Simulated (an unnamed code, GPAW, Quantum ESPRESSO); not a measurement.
## BaFeO3: 3 runs at one level of theory

```
CELL_PARAMETERS angstrom
4.02000 0.00000 0.00000
0.00000 4.02000 0.00000
0.00000 0.00000 4.02000
ATOMIC_POSITIONS crystal
Ba 0.00000 0.00000 0.00000
Fe 0.50000 0.50000 0.50000
O 0.50000 0.00000 0.50000
O 0.00000 0.50000 0.50000
O 0.50000 0.50000 0.00000
```

Alike in all runs: task band structure; functional PBEsol; k mesh 7 × 7 × 7; occupations fermi-dirac, width 0.05 eV; collinear spin, ferromagnetic start; no spin-orbit coupling. Pressure is positive in compression and, in plane waves, holds the error of the finite cutoff.

```json
{"program and potentials": "GPAW, PAW data sets generated for this functional", "plane-wave cutoff (eV)": "800", "notes": "7.2 valence electrons an atom on average", "pressure (GPa)": "-10.46", "net moment per atom (μB)": "0.77"}
{"program and potentials": "unnamed code, all-electron LAPW, scalar-relativistic", "plane-wave cutoff (eV)": "-", "notes": "-", "pressure (GPa)": "-12.27", "net moment per atom (μB)": "0.77"}
{"program and potentials": "Quantum ESPRESSO, GBRV 1.5 PBEsol", "plane-wave cutoff (eV)": "762", "notes": "8.8 valence electrons an atom on average", "pressure (GPa)": "-11.29", "net moment per atom (μB)": "0.77"}
```

The pressure spans -12.27 (unnamed code, all-electron LAPW, scalar-relativistic) to -10.46 GPa (GPAW, PAW data sets generated for this functional), with all-electron results at -12.27. All agree on the net moment per atom. The cell lies far from this level's equilibrium. The state is the one that the start led to, which needn't be the lowest.

The functional is the same throughout but for its coding, so the spread measures potentials, basis and numerics; runs on potential files found faulty are left out.

Wall-clock times with 5 atoms in the input: PBEsol band structure in the unnamed code, 18 s on 4 threads of AMD EPYC 7R43 (Zen 3). The hosts were shared with other jobs. The unnamed code was a development build. The version of Quantum ESPRESSO was 7.5.
